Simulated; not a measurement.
# Trial inputs on HBr

The reference input for the program (plane-wave DFT with PAW):

```yaml
crystal:
  lattice:
    - [0.0, 2.88, 2.88]
    - [2.88, 0.0, 2.88]
    - [2.88, 2.88, 0.0]
  atoms:
    - { symbol: H, position: [0.0, 0.0, 0.0] }
    - { symbol: Br, position: [0.5, 0.5, 0.5] }
basis:
  ecutwfc: 420
kpoints:
  mp_grid: { grid: [8, 8, 8] }
hamiltonian:
  xc: pbe
scf:
  occupations: { method: gaussian, width: 0.1 }
output:
  forces: true
  stress: true
  eigenvalues: true
```

Command:

```bash
dft run input.yaml --threads 1 --pin off --max-ram 1331MiB --backend cpu --events-out ev --progress --plain --runs-dir out
```

The run converges in 7 SCF iterations on 29 irreducible k-points: pressure -7.00 GPa, no gap.

These settings were drawn at random to show what each does; none of the numbers is a converged property of the crystal. Each trial's input is given as a difference from the reference's; energies are extrapolated to zero smearing where there is one, and pressure is positive in compression. Charged cells sit in a uniform background, and their pressures hang on that convention.

Trial 1:

```diff
 crystal:
   atoms:
-    - { symbol: H, position: [0.0, 0.0, 0.0] }
+    - { symbol: H, position: [0.0, 0.0, 0.0], spin: 4.0 }
 hamiltonian:
-  xc: pbe
+  xc: pbesol
 scf:
+  lower_state_search: "off"
 output:
+  populations: true
+magnetization:
+  spin_polarized: true
```

The run converges in 20 SCF iterations on 29 irreducible k-points: pressure -8.39 GPa, no gap, cell moment 0.00 μB. It warns that the starting moments were lost.

Trial 2:

```diff
+total_charge: 2
 kpoints:
-  mp_grid: { grid: [8, 8, 8] }
+  mp_grid: { grid: [1, 1, 1] }
 scf:
+  n_extra_bands: 2
+accuracy: high
+magnetization:
+  spin_polarized: true
+  initial_magnetization: 2.0
+  spin_locking: { lock_magnetization: hard }
```

The run converges in 31 SCF iterations on 1 irreducible k-point: pressure 8.63 GPa (with the neutralising background of the charged cell), cell moment 2.00 μB. It warns that the SCF threshold is loose for the stress.

Trial 3:

```diff
+total_charge: -0.5
 basis:
-  ecutwfc: 420
+  ecutwfc: "22 Ha"
 hamiltonian:
-  xc: pbe
+  xc: lda
+  dispersion: d3bjatm
```

The run converges in 7 SCF iterations on 29 irreducible k-points: pressure -7.88 GPa (with the neutralising background of the charged cell), no gap. It warns that the dispersion damping is borrowed from another functional.

Trial 4:

```diff
-basis:
-  ecutwfc: 420
+basis: {}
 kpoints:
-  mp_grid: { grid: [8, 8, 8] }
+  mp_grid: { grid: [5, 1, 5], shift: [0, 0, 0.5] }
 hamiltonian:
-  xc: pbe
+  xc: rpbe
+  pseudopotentials: { kind: nc }
 scf:
+  max_iter: 30
+  convergence: { dr2_threshold: "1e-6 eV" }
```

The run converges in 8 SCF iterations on 13 irreducible k-points: at 980 eV, the cutoff that these potentials take when none is typed, pressure -0.63 GPa, no gap. It warns that the SCF threshold is loose for the forces; that the SCF threshold is loose for the stress; that the mesh lowers the symmetry.

Trial 5:

```diff
 basis:
+  ecutrho_ratio: 12
 kpoints:
-  mp_grid: { grid: [8, 8, 8] }
+  mp_grid: { grid: [1, 1, 1] }
 scf:
-  occupations: { method: gaussian, width: 0.1 }
+  occupations: { method: fermi_dirac }
+  convergence: { dr2_threshold: "1e-6 eV" }
+relax:
+  adjacent_minimum: "off"
+  f_tol: 0.07
+  max_steps: 10
+accuracy: medium
```

The relaxation ends after 1 step and 12 SCF iterations, 0.00 meV per atom in free energy under its start, at 23.89 Å³/atom: energy 2.87 eV per atom above the reference (the smearing is far too wide for the extrapolation to zero width), pressure 25.92 GPa, no gap. It warns that the SCF threshold is loose for the forces; that the SCF threshold is loose for the stress.

Trial 6:

```diff
 scf:
-  occupations: { method: gaussian, width: 0.1 }
+  occupations: { method: fermi_dirac, width: "300 K" }
+  eigensolver: { mixed_precision: false }
+  max_iter: 63
```

The run converges in 6 SCF iterations on 29 irreducible k-points: energy 0.03 meV per atom above the reference, pressure -6.98 GPa, no gap.

Trial 7:

```diff
 kpoints:
-  mp_grid: { grid: [8, 8, 8] }
+  mp_grid: { grid: [1, 9, 7] }
 scf:
-  occupations: { method: gaussian, width: 0.1 }
+  occupations: { method: tetrahedron_uncorrected }
```

The run converges in 7 SCF iterations on 32 irreducible k-points: energy 411 meV per atom above the reference, pressure -1.64 GPa, no gap. It warns that the printed bands weren't solved further after the SCF; that the mesh lowers the symmetry.

Trial 8:

```diff
 kpoints:
-  mp_grid: { grid: [8, 8, 8] }
+  mp_grid: { grid: [4, 4, 4] }
 scf:
-  occupations: { method: gaussian, width: 0.1 }
+  occupations: { method: gaussian, width: 0.058 }
+  mixing:
+    algorithm: msr1
+    beta: 0.33
+    ndim: 4
+    preconditioner: kerker_dos
+    globalisation: backtrack
+  eigensolver: { real_solve: false }
+  max_iter: 100
```

The program refuses the input:

```text
Error: inconsistent input (scf.mixing.globalisation, scf.mixing.algorithm): a globalisation arm cannot compose with algorithm: msr1 — msr1 already controls and certifies its own steps through its trust region, and a second step-length controller rescaling those steps invalidates its predictive record …
```

Next try, with these keys changed back:

```diff
 scf:
-  mixing:
-    algorithm: msr1
-    beta: 0.33
-    ndim: 4
-    preconditioner: kerker_dos
-    globalisation: backtrack
```

The run converges in 7 SCF iterations on 8 irreducible k-points: energy 3.43 meV per atom above the reference, pressure -7.00 GPa, no gap.

Trial 9:

```diff
 kpoints:
-  mp_grid: { grid: [8, 8, 8] }
+  mp_grid: { grid: [4, 4, 4], shift: [0.5, 0.5, 0.5] }
 hamiltonian:
-  xc: pbe
+  xc: lda
 scf:
+  algorithm: direct_min
+  max_iter: 91
```

The run converges in 5 SCF iterations on 10 irreducible k-points: pressure -9.18 GPa. It warns that the mesh lowers the symmetry.

Trial 10:

```diff
 basis:
-  ecutwfc: 420
+  ecutwfc: "8 Ha"
 hamiltonian:
+  dispersion: d4
 scf:
+  algorithm: direct_min
+  max_iter: 66
 output:
-  forces: true
-  stress: true
+  forces: false
+  stress: false
+relax:
+  adjacent_minimum: "off"
+  f_tol: 0.02
+  max_steps: 10
```

The relaxation ends after 1 step and 4 SCF iterations, 0.00 meV per atom in free energy under its start, at 23.89 Å³/atom: no gap. It warns that the cutoff lies under the recommended one, 420 eV for these potentials.

Trial 11 (atoms moved):

```diff
 crystal:
   atoms:
-    - { symbol: H, position: [0.0, 0.0, 0.0] }
-    - { symbol: Br, position: [0.5, 0.5, 0.5] }
+    - { symbol: H, position: [-0.0438184954, -0.0784998063, 0.0370183423] }
+    - { symbol: Br, position: [0.4319073725, 0.5544477591, 0.470855929] }
 basis:
-  ecutwfc: 420
+  ecutwfc: 230
 kpoints:
-  mp_grid: { grid: [8, 8, 8] }
+  mp_grid: { grid: [2, 2, 2], shift: [0.96, 0.83, 0.31] }
 hamiltonian:
-  xc: pbe
+  xc: pbesol
 output:
-  stress: true
+  stress: false
+magnetization:
+  spin_polarized: true
```

The run converges in 12 SCF iterations on 8 irreducible k-points: largest force 1.126 eV/Å (unreliable at so low a cutoff), gap on the sampled k-points 1.11 eV (the reference is a metal, so it comes from the sampling or the changed settings), cell moment 0.00 μB. It warns that the cutoff lies under the recommended one, 420 eV for these potentials; that no starting moments were given; that the state wasn't tested for a lower one.

Trial 12 (one atom moved):

```diff
 crystal:
   atoms:
-    - { symbol: Br, position: [0.5, 0.5, 0.5] }
+    - { symbol: Br, position: [0.5086805556, 0.4913194444, 0.5086805556] }
+  symmetry: { detect: true }
 basis:
-  ecutwfc: 420
+  ecutwfc: 200
+  ecutrho_ratio: 10
 kpoints:
-  mp_grid: { grid: [8, 8, 8] }
+  mp_grid: { grid: [4, 4, 4] }
+  band_path: { path: [[0, 0, 0], [0.5, 0, 0], [0.5, 0.5, 0.5]], npoints: 8 }
 scf:
-  occupations: { method: gaussian, width: 0.1 }
+  occupations: { method: fermi_dirac, width: 0.014 }
+  mixing: { ndim: 6 }
+  max_iter: 78
```

The run converges in 8 SCF iterations on 13 irreducible k-points: energy 507 meV per atom above the reference, pressure -6.88 GPa (unreliable at so low a cutoff), largest force 0.154 eV/Å (unreliable too), no gap. It warns that the cutoff lies under the recommended one, 420 eV for these potentials.

Wall-clock times with 2 atoms in the input, where recorded: LDA single point, 1.6 s; PBE single point (6 runs), 1.4 to 4 s each; PBE+D4 relaxation, 1.8 s; PBE relaxation, 2 s; RPBE single point, 2.8 s; LDA+D3(BJ)+ATM single point, 3.5 s; PBEsol single point (2 runs), 1.1 to 6.8 s each. They ran on one thread (processor not recorded). Each time covers all that its run computed. The program was a development build.
